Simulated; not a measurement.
## SrTl: strain energy, fitted

SrTl, Pm-3m, a = 4.021 Å. The structure is a COD entry; whether it is the stable form wasn't checked. The program: PBEsol, PAW, 420 eV, Γ-centred 14×14×14 mesh on 2 atoms, Gaussian smearing 0.10 eV; no spin polarisation. Series: biaxial strain in the a-b plane, c and atoms relaxed; x is the strain in per cent. y is the free energy over the unstrained cell, V0 = 32.517 Å³/atom.

```
x (%) y (meV/atom)
 -3.0          9.55
 -2.0          4.24
 -1.0          1.03
  0.0          0.00
  1.0             ?
  2.0          4.68
  3.0         10.29
```

Question: Fit y = c2 x² + c3 x³ to the other rows, turn c2 into a modulus, and predict the missing energy.

Answer: Least squares on the rows shown. y = 1.104 x² + 0.01485 x³. In eV per unit strain² c2 is 11.04; M is the biaxial modulus (E = M V0 ε²): 11.04 × 160.2 / (32.517) = 54 GPa. The unstrained cell keeps some stress along the strain, worth a slope of 0.14 meV/atom per %, which the form leaves out. At x = 1.0 the fit asked for gives 1.12 meV/atom. The run gave 1.22 meV/atom, so the fit is 0.10 meV/atom too low, within twice the rms miss on the fitted rows (0.08 meV/atom).

Spin–orbit coupling is left out, which can shift energies with elements as heavy as these.

Wall times with 2 atoms in the input, where recorded: PBEsol single point, 6.7 s on one thread of Arm Neoverse V1; PBEsol cell relaxation (6 runs), 29 to 33 s each on one thread of Intel Xeon 6975P-C (Granite Rapids). The times give a sense of scale, and aren't a controlled comparison. The hosts were shared, and the program was a development build.
